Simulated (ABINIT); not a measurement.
# TiRh in ABINIT: convergence with k mesh

TiRh:

```xyz
2
Lattice="2.9880 0.0000 0.0000 0.0000 2.9880 0.0000 0.0000 0.0000 3.3500" Properties=species:S:1:pos:R:3 pbc="T T T"
Rh    0.0000    0.0000    0.0000
Ti    1.4940    1.4940    1.6750
```

```yaml
Program: ABINIT 10.8.3 (patched build)
Task: single point
Functional: PBE
Potentials_or_basis: SG15 NC PBE v1.2
Cutoff: 952 eV
k_mesh: 2 × 2 × 1
Occupations: gaussian, width 0.05 eV
Spin: no spin polarisation
```

These are the settings of the first run; the series varies k mesh, with any setting tied to it.

Hardware: 1 thread of Arm Neoverse V1, with other jobs on the host.

```csv
k mesh,"energy less the tightest run, at zero smearing (meV/atom)",pressure (GPa),SCF cycles,CPU time (s),peak memory (GiB)
2 × 2 × 1,-256.67,-7.68,14,3.4,0.06
2 × 2 × 2,659.64,3.51,16,6.3,0.06
4 × 4 × 3,61.99,0.90,14,16,0.06
5 × 5 × 4,-31.34,0.47,16,28,0.07
6 × 6 × 5,26.67,1.03,15,44,0.07
7 × 7 × 6,-0.83,0.29,15,59,0.08
8 × 8 × 7,0.77,0.45,14,84,0.09
10 × 10 × 9,3.28,0.38,14,150,0.12
12 × 12 × 10,0.00,0.47,14,230,0.15
```

Against the tightest run, the pressure stays within 0.1 GPa from 8 × 8 × 7 on. Not settled before the last step: the energy (to 1 meV/atom). Meshes of other sizes hit other points, so gaps and Fermi surfaces needn't settle smoothly. The tightest run that finished is the yardstick and may itself not be fully converged.
